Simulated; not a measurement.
Crystal: MnRh.

```xyz
2
Lattice="2.7789 0.0000 0.0000 0.0000 2.7789 0.0000 0.0000 0.0000 3.5600" Properties=species:S:1:pos:R:3 pbc="T T T"
Rh    1.3895    1.3895    1.7800
Mn    0.0000    0.0000    0.0000
```

Base run:

* Program: an electronic-structure code
* Functional: PBEsol
* Potentials or basis: all-electron LAPW, scalar-relativistic
* Cutoff: 273 eV (chosen from the basis error)
* Basis error allowed: 0.001 eV/atom
* k mesh: 7 × 7 × 6
* Occupations: fermi-dirac, width 0.05 eV
* Spin: collinear spin, ferromagnetic start
* Starting moments: [0.6, 4.0] μB

Its results: pressure -9.4 GPa; net moment 3.24 μB per cell; site moments Rh +0.04; Mn +3.18 μB.

Problem. The run is repeated on the same cell with these changes: functional from PBEsol to PBE. What comes out?

Solution. Pressure -0.4 GPa; net moment 3.29 μB per cell; site moments Rh +0.05; Mn +3.23 μB.

PBE binds less tightly than PBEsol, so the same cell stands under more pressure.

Caveats: the k mesh is thin for a metal, which can move the energy by tens of meV per atom.

Wall times with 2 atoms in the input: PBE band structure, 46 s; PBEsol band structure, 58 s. They ran on 2 threads of AMD EPYC (Zen 3). The times give a sense of scale, and aren't a controlled comparison. The hosts were shared, so the times are rough. The program was a development build.
